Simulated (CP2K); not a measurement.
# SnS: equation of state with PBEsol

SnS:

```
Sn S
1.0
     4.10122    0.00000    0.00000
     2.05061    3.55176    0.00000
     2.05061    1.18392    3.34863
Sn S
1 1
Direct
  0.50000 0.50000 0.50000
  0.00000 0.00000 0.00000
```

Measurements of this composition are mostly on another form, of space group No. 62.

| Property | Result |
| --- | --- |
| Program | CP2K 2026.2 |
| Task | equation of state |
| Functional | PBEsol |
| Potentials or basis | POTENTIAL_UZH Sn GTH-PBE-q4, S GTH-PBE-q6; TZVP-MOLOPT-PBE-GTH basis |
| Density cutoff | 6123 eV |
| k mesh | 8 × 8 × 8 |
| Occupations | fermi-dirac, width 0.01 eV |
| Spin | no spin polarisation |

The equilibrium volume is 24.61 Å³/atom. The bulk modulus is 58 GPa and the pressure derivative of the bulk modulus is 4.1.

Energy against volume, from the lowest point:
```tsv
volume (Å³/atom)	energy (meV/atom)
22.926	23.29
23.413	11.16
23.901	3.54
24.389	0.00
24.877	0.14
25.365	3.62
25.852	10.11
```

All runs of the series together: 75 s on 1 thread of Arm Neoverse V2, on a shared host.

Caveat: the potentials were made for another functional, which shifts forces and pressure; the basis of atomic orbitals isn't converged, which shifts pressures, moduli and gaps. Zero-point motion and thermal expansion aren't in these numbers.
